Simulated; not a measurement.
Calculated 67Zn nuclear quadrupole resonance for TiNb2ZnPb4O12

Cell: a computed structure from the Materials Project (it need not be an observed phase), taken as it stands.

```
CELL_PARAMETERS angstrom
4.01837 0.00000 0.00000
0.01978 4.12066 0.00000
0.06454 0.13528 16.77167
ATOMIC_POSITIONS crystal
Ti 0.51674 0.55472 0.12934
Nb 0.50461 0.48387 0.88162
Nb 0.48556 0.55404 0.37736
Zn 0.49550 0.50458 0.62667
Pb 0.95360 0.94454 0.72965
Pb 0.00352 0.03898 0.53228
Pb 0.98643 0.10608 0.24769
Pb 0.04083 0.07679 0.01660
O 0.00432 0.51459 0.89218
O 0.99964 0.52189 0.62711
O 0.99282 0.50150 0.36421
O 0.99925 0.48651 0.12930
O 0.49375 0.49251 0.01220
O 0.51731 0.53214 0.76870
O 0.49392 0.50442 0.48870
O 0.49916 0.48218 0.24647
O 0.50206 0.01851 0.88940
O 0.51572 0.00930 0.62694
O 0.49337 0.01065 0.36833
O 0.50188 0.99360 0.12810
```

Sites (sets of like atoms) are named by element and the number of their first atom in this list.

The numbers come from a DFT calculation (r2SCAN, plane waves and PAW, scalar-relativistic, 500 eV cutoff, Γ-centred 5×5×2 k-points, Fermi–Dirac smearing 0.02 eV).

67Zn: I = 5/2, Q = 122.0 mb (year-2017 value). Static lattice, zero field.

Q: The simulated lines lie at 4.89, 9.22 MHz. What are |C_Q|, η and |V_zz| at Zn?

A: For I = 5/2 and η = 0 the lines are 3|C_Q|/20 and twice that; η pulls their ratio below 2. Here |C_Q| = 31.0 MHz, η = 0.22 and |V_zz| = 10.52 × 10²¹ V/m². The calculation gives V_zz positive; the lines don't show the sign. The site has 6 O at 1.99–2.39 Å.

At this cell the r2SCAN pressure is -7 GPa, so with r2SCAN the cell would shrink if it were relaxed. The entry's cell may itself be off. The largest force is 1.0 eV/Å, so the atoms aren't at the calculated equilibrium and relaxing them would move these values. With these PAW files V_zz is typically within 2 to 3 % of all-electron values, but misses above 10 % occur on Zn.

Hardware: 1 thread of Intel Xeon Platinum 8488C (Sapphire Rapids) (x86_64; 2 cores open to the job, memory cap 2.5 GiB, no GPU), a shared host with a load of 0.1 a core. Wall time 2.7 min, CPU time 2.7 min, peak memory 1.5 GiB.
